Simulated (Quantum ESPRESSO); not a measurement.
The system is BRh.

```
CELL_PARAMETERS angstrom
3.37707 0.00000 0.00000
-1.68854 2.92463 0.00000
0.00000 0.00000 4.09568
ATOMIC_POSITIONS crystal
Rh 0.33333 0.66667 0.25000
Rh 0.66667 0.33333 0.75000
B 0.00000 0.00000 0.50000
B 0.00000 0.00000 0.00000
```

The cell comes from a database or a generator and needn't be the stable form of this composition.

* Program: Quantum ESPRESSO 7.5
* Task: single point
* Functional: PBE
* Potentials or basis: SSSP 1.3 efficiency PBE
* Cutoff: 816 eV
* Density cutoff: 5987 eV
* k mesh: 9 × 9 × 7
* Occupations: fermi-dirac, width 0.05 eV
* Spin: no spin polarisation

On this cell: pressure 2.4 GPa; largest force under 0.003 eV/Å; band gap on the k mesh none (metal or under the smearing width).

The same run follows on a disturbed copy (atoms moved at random, drawn with an rms of 0.05 Å):

```
Rh B
1.0
     3.37707    0.00000    0.00000
    -1.68854    2.92463    0.00000
     0.00000    0.00000    4.09568
Rh B
2 2
Direct
  0.33780 0.68583 0.26108
  0.66790 0.33289 0.75171
  0.99769 0.00607 0.49181
  0.99967 0.00782 0.99817
```

**Question.** What does the disturbed cell give?

**Answer.** The energy (extrapolated to zero smearing) moves by +9.3 meV/atom; pressure 2.9 GPa; largest force 0.925 eV/Å; band gap on the k mesh none (metal or under the smearing width).

Forces in eV/Å, atoms in the order of the input:
```
Rh   0.083 -0.569 -0.725
Rh  -0.259  0.428  0.463
B    0.096  0.120  0.313
B    0.080  0.021 -0.051
```

Stress tensor (GPa, compression positive):
```
 2.03  0.23 -0.04
 0.23  3.01  0.38
-0.04  0.38  3.68
```

Time and hardware: of two timed runs behind this (PBE single point; inputs of 4 atoms), the shorter needed 29 s of wall time and the longer 2.8 min, on one thread of Arm Neoverse V2. Launch command of the longer: `OMP_NUM_THREADS=1 pw.x -in pw.in > pw.out`. The hosts were shared with other jobs, which can slow a run.
